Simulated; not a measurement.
**Ti3In under changes of volume**

One of the cells (17.949 Å³/atom); the others are scaled copies at fixed shape and fractional positions:

```
In Ti
1.0
     4.15623    0.00000    0.00000
     0.00000    4.15623    0.00000
     0.00000    0.00000    4.15623
In Ti
1 3
Direct
  0.00000 0.00000 0.00000
  0.50000 0.50000 0.00000
  0.50000 0.00000 0.50000
  0.00000 0.50000 0.50000
```

The cell comes from a database or a generator and needn't be the stable form of this composition.

* Program: an electronic-structure code
* Functional: PBEsol
* Potentials or basis: all-electron LAPW, scalar-relativistic
* Cutoff: 220 eV (chosen from the basis error)
* Basis error allowed: 0.001 eV/atom
* k mesh: 7 × 7 × 7
* Occupations: fermi-dirac, width 0.05 eV
* Spin: no spin polarisation

| volume (Å³/atom) | energy over the lowest point (meV/atom) | pressure (GPa) |
| --- | --- | --- |
| 16.872 | 4.57 | 3.5 |
| 17.231 | 0.00 | 0.8 |
| 17.590 | 0.98 | -1.5 |
| 17.949 | ? | ? |
| 18.308 | 17.50 | -5.6 |
| 18.667 | 32.11 | -7.3 |
| 19.026 | 50.42 | -8.9 |

Problem. What does the run at 17.949 Å³/atom give?

Solution. Energy over the lowest point 6.98 meV/atom; pressure -3.7 GPa.

Worked out: A Birch-Murnaghan fit of order 3 (a polynomial in V^(-2/3)) to the other rows has its minimum at 17.34 Å³/atom with B0 = V·E''(V) = 116 GPa and B' = 3.9. It gives 6.98 meV/atom at 17.949 Å³/atom, against the run's 6.98, and -dE/dV = -3.7 GPa, against -3.7.

Energies are extrapolated to zero smearing.

Run times: 7 timed runs behind this (PBEsol single point; inputs of 4 atoms) took 13 to 14 s of wall time each (median 14 s), on 2 threads of Arm Neoverse N1. Launch command: `dft run input.yaml --threads 2 --pin off --max-ram 8192MiB --backend cpu --events-out ev --progress --plain --runs-dir out`. The hosts were shared with other jobs. The program was a development build.
